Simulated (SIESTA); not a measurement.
**BiO under changes of volume**

One of the cells (22.063 Å³/atom); the others are scaled copies at fixed shape and fractional positions:

```xyz
2
Lattice="2.0131 1.1623 3.1430 -2.0131 1.1623 3.1430 0.0000 -2.3246 3.1430" Properties=species:S:1:pos:R:3 pbc="T T T"
Bi    0.0000    0.0000    0.0686
O     0.0000    0.0000    2.5244
```

The cell comes from a database or a generator and needn't be the stable form of this composition.

```yaml
Program: SIESTA 5.4.2
Functional: PBEsol
Potentials_or_basis: PseudoDojo 0.4 standard (PBEsol files)
Basis: DZP (energy shift 0.003 Ry; two zetas on semicore shells)
Grid_cutoff: 800 Ry
Energy_shift: 0.003 Ry
k_mesh: 8 × 8 × 8
Occupations: fermi-dirac, width 0.05 eV
Spin: no spin polarisation
```

```csv
volume (Å³/atom),energy over the lowest point (meV/atom),pressure (GPa),largest force (eV/Å)
20.332,16.62,5.2,0.022
20.765,?,?,?
21.197,0.00,1.1,0.037
22.063,3.40,-2.2,0.057
22.495,11.32,-3.6,0.063
22.928,22.80,-4.8,0.068
```

Task: What does the run at 20.765 Å³/atom give?

Result: Energy over the lowest point 5.50 meV/atom; pressure 3.0 GPa; largest force 0.029 eV/Å.

Worked out: A Birch-Murnaghan fit of order 3 (a polynomial in V^(-2/3)) to the other rows has its minimum at 21.46 Å³/atom with B0 = V·E''(V) = 86 GPa and B' = 4.6 at fixed shape and positions, which overstates the stiffness. It gives 5.51 meV/atom at 20.765 Å³/atom, against the run's 5.50, and -dE/dV = 3.0 GPa, against 3.0.

Energies are extrapolated to zero smearing.

Caveats: the basis of atomic orbitals isn't converged, which shifts pressures, moduli and gaps; an odd number of electrons without spin polarisation forces a metal; a magnetic or distorted state may lie lower.

Time and hardware: 6 timed runs behind this (PBEsol single point; inputs of 2 atoms) took 30 to 37 s of wall time each (median 34 s), on one thread of Intel Xeon Platinum 8488C (Sapphire Rapids). Launch command of the longest: `siesta < BiO.fdf > BiO.out 2>&1`. The hosts were shared with other jobs, which can slow a run.
